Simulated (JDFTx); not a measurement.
Runs of JDFTx 1.7.0 (patched build) on TiCo. It takes space group Pm-3m (No. 221, cubic). The conventional cell has a = 2.986 Å, b = 2.986 Å, c = 2.986 Å, α = 90.00°, β = 90.00°, γ = 90.00°. Co (site symmetry m-3m) has 8 Ti at 2.59 Å as nearest neighbours. Ti (site symmetry m-3m) has 8 Co at 2.59 Å as nearest neighbours. The cell comes from a database or a generator and needn't be the stable form of this composition.

```csv
task,level,potentials or basis,U,further solve for the empty bands,gap on the mesh (eV),pressure (GPa),moment (μB)
single point,PBE+U,PseudoDojo-SR-PBE-0.5-standard with smoothed tails,"Co d U = 6 eV, Ti d U = 6 eV",yes,none,39.0,0.62
single point,PBE+U,PseudoDojo-SR-PBE-0.5-standard with smoothed tails,"Co d U = 4 eV, Ti d U = 4 eV",yes,none,19.1,(b)
single point,PBE+U,PseudoDojo-SR-PBE-0.5-standard with smoothed tails,"Co d U = 8 eV, Ti d U = 8 eV",yes,none,84.0,4.62
single point,PBE+U,PseudoDojo-SR-PBE-0.5-standard with smoothed tails,"Co d U = 3 eV, Ti d U = 3 eV",yes,none,10.4,0.48
single point,PBE+U,PseudoDojo-SR-PBE-0.5-standard with smoothed tails,"Co d U = 1 eV, Ti d U = 1 eV",yes,none,1.9,0.84
single point,PBE+U,PseudoDojo-SR-PBE-0.5-standard with smoothed tails,"Co d U = 2 eV, Ti d U = 2 eV",yes,none,5.6,(c)
single point,PBE,PseudoDojo-SR-PBE-0.5-standard with smoothed tails,-,yes,none,(a),0.82
```

Alike in all rows: spin collinear, ferromagnetic start; cell as given; k mesh 9 × 9 × 9; cutoff (eV) 1306; smearing fermi-dirac 0.05 eV.

Q: Fill in the values left out.

A: (a) -0.5; (b) 0.15; (c) 0.78.

Caveats: the U is typed as a test and isn't derived for this compound (some runs); the pressure on the cell as given is tens of GPa (some runs).

A gap of «none» marks a metal or a gap under the smearing width.

Wall-clock times with 2 atoms in the input: PBE single point, 2.7 min; PBE+U single point (6 runs), 2.6 to 3 min each. They ran on one thread of Intel Xeon 6975P-C (Granite Rapids). Launch command: `jdftx -c 1 -i TiCo.in -o TiCo.out`. The times give a sense of scale, and aren't a controlled comparison. The hosts were shared, so the times are rough.
